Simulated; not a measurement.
Wanted: the native input for a run.

```yaml
Task: band structure
Functional: PBEsol
Potentials_or_basis: built-in PAW
Cutoff: "420 eV (not typed: the program's choice for these potentials)"
k_mesh: 7 × 7 × 7
Occupations: fermi-dirac, width 0.05 eV
Spin: spin-orbit coupling, no magnetisation
Path: "[[\"G\", \"X\", \"M\", \"G\", \"R\", \"X\"], [\"M\", \"R\"]]"
Points_for_each_segment_of_the_path: 14
```

InPt3 (Yixunite):

```
Pt In
1.0
     3.98800    0.00000    0.00000
     0.00000    3.98800    0.00000
     0.00000    0.00000    3.98800
Pt In
3 1
Direct
  0.50000 0.00000 0.50000
  0.00000 0.50000 0.50000
  0.50000 0.50000 0.00000
  0.00000 0.00000 0.00000
```

These files were run (other wordings do the same):

input.yaml

```yaml
crystal:
  lattice:
    - [3.988, 0.0, 0.0]
    - [0.0, 3.988, 0.0]
    - [0.0, 0.0, 3.988]
  atoms:
    - { symbol: Pt, position: [0.5, 0.0, 0.5] }
    - { symbol: Pt, position: [0.0, 0.5, 0.5] }
    - { symbol: Pt, position: [0.5, 0.5, 0.0] }
    - { symbol: In, position: [0.0, 0.0, 0.0] }
hamiltonian:
  xc: pbesol
  pseudopotentials: { kind: paw_fr }
magnetization:
  noncollinear: true
  spin_orbit: true
kpoints:
  mp_grid: { grid: [7, 7, 7] }
  band_path:
    path:
      - [[0.0, 0.0, 0.0], [0.0, 0.5, 0.0], [0.5, 0.5, 0.0], [0.0, 0.0, 0.0], [0.5, 0.5, 0.5], [0.0, 0.5, 0.0]]
      - [[0.5, 0.5, 0.0], [0.5, 0.5, 0.5]]
    npoints: 14
scf:
  occupations: { method: fermi_dirac, width: 0.05 }
  n_extra_bands: 10
output:
  forces: true
  stress: true
  eigenvalues: true
  fatbands: false
  write_density: true
  write_potential: true
  elf: true
  volumetric_format: npy
```

Potentials or basis: built-in PAW.

Launch:

```bash
$ dft run input.yaml --threads 2 --pin off --max-ram 5632MiB --backend cpu --events-out ev --progress --plain --runs-dir out
```

It gave:

```yaml
Pressure: 0.8 GPa
Band_gap_on_the_k_mesh: none (metal or under the smearing width)
```

Caveat: the PAW data sets come from PBE, with cores solved anew for the run's functional, which leaves a small shift of forces and pressure.

Wall time 39 s on 2 threads of Intel(R) Xeon(R) Platinum 8259CL CPU @ 2.50GHz (Skylake/Cascade Lake), on a shared host, peak memory 0.86 GiB.
